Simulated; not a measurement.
Set up this calculation, as the native input.

```
Task                : relaxation of cell and atoms
Functional          : RPBE
Potentials or basis : all-electron LAPW, scalar-relativistic
Basis error allowed : 0.001 eV/atom
k mesh              : 8 × 8 × 8
Occupations         : fermi-dirac, width 0.05 eV
Spin                : no spin polarisation
```

HgS:

```
Hg S
1.0
     0.00000    2.79076    2.79076
     2.79076    0.00000    2.79076
     2.79076    2.79076    0.00000
Hg S
1 1
Cartesian
  0.0000 0.0000 0.0000
  2.7908 2.7908 2.7908
```

Measurements of this composition are mostly on another form, of space group No. 152.

One way to write it, as run:

input.yaml

```yaml
crystal:
  lattice:
    - [0.0, 2.790765, 2.790765]
    - [2.790765, 0.0, 2.790765]
    - [2.790765, 2.790765, 0.0]
  atoms:
    - { symbol: Hg, position: [0.0, 0.0, 0.0] }
    - { symbol: S, position: [0.5, 0.5, 0.5] }
kpoints:
  mp_grid: { grid: [8, 8, 8] }
scf:
  occupations: { method: fermi_dirac, width: 0.05 }
hamiltonian:
  xc: rpbe
  pseudopotentials: { kind: all_electron, lapw: { basis_error: 0.001 } }
output:
  forces: true
  stress: true
relax:
  f_tol: 0.01
  max_steps: 60
  cell: {}
```

Potentials or basis: all-electron LAPW, scalar-relativistic.

Run with:

```bash
$ dft run input.yaml --threads 1 --pin off --max-ram 3072MiB --backend cpu --events-out ev --progress --plain --runs-dir out
```

It gave:

```
Relaxed volume                         : 22.41 Å³/atom
Relaxed cell                           : a = 3.987 Å, b = 3.987 Å, c = 3.987 Å, α = 60.00°, β = 60.00°, γ = 60.00°
Space group after relaxing (to 0.05 Å) : Fm-3m (No. 225)
Energy gained by relaxing              : 3.9 meV/atom
Ionic steps                            : 5
Pressure after relaxing                : 0.0 GPa
```

Wall time 20 s on 1 thread of Arm Neoverse V1 (shared host), peak memory 0.3 GiB.
